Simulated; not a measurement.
**Energy ranking of InP3 structures**

Method: DFT r2SCAN, scalar-relativistic, plane waves, PAW. All cells share a 500 eV cutoff and Γ-centred k meshes spaced at most 0.3 Å⁻¹ (0.19 for metals, 2π included).

Temperature and zero-point effects are left out. Only the structures computed here compete, so a lower one can exist. The k mesh leaves about 4 meV/atom of noise in metals. Weakly bound directions are ill-defined at this level, which has no dispersion term (InP3 P6_3/mmc). No run is spin-polarised.

```
#       started from         space group  atoms  V (Å³/atom)  ΔE (meV/atom)  gap on mesh (eV)
1      database cell      R-3m (No. 166)      8         20.4              0              0.00
2    anti-Na3As type  P6_3/mmc (No. 194)      8         22.1            859              0.00
3   BiF3 (D0_3) type     Fm-3m (No. 225)      4         17.4            875              0.00
4  Cu3Au (L1_2) type     Pm-3m (No. 221)      4         17.8            951              0.00
5           A15 type     Pm-3n (No. 223)      8         17.7            993              0.00
```

The lowest structure: Space group R-3m (No. 166), trigonal, a = 7.483 Å, c = 10.108 Å. In has 3 P at 2.66 Å and 3 P at 2.92 Å; P is coordinated by 2 P at 2.21 Å. Its energy against the elements is -0.14 eV/atom. Energies over the elements count from the lowest elemental structures computed at the same level, with no empirical corrections.

Space group R-3m:H (No. 166). a = 7.483 Å, b = 7.483 Å, c = 10.108 Å, α = 90.00°, β = 90.00°, γ = 120.00°
```tsv
atom	site	symmetry	x	y	z
In	6c	3m	0.3333	0.6667	0.9369
P	18h	.m	0.5179	0.4821	0.2804
```

The second: Space group P6_3/mmc (No. 194), hexagonal, a = 4.675 Å, c = 9.332 Å. Around In lie 3 P at 2.70 Å and 6 P at 2.91 Å; around P on Wyckoff site b (2 atoms of the primitive cell) lie 3 In at 2.70 Å and 6 P at 2.91 Å; P on Wyckoff site f (4 atoms of the primitive cell) is coordinated by 1 P at 2.17 Å.

**Question.** Which structure would take over first under pressure, if all were incompressible?

**Answer.** Number 3, Fm-3m (No. 225), has the least ΔE/ΔV: 875 meV/atom over 20.42 − 17.36 Å³/atom, about 46 GPa. This crude estimate ignores compression.

Run times: 10 of the runs behind this needed 19 s to 8.7 min of wall time each (median 80 s), on 1 to 2 threads of various Arm Neoverse and Intel Xeon processors (where recorded). Some hosts were shared with other jobs. The program was a development build.
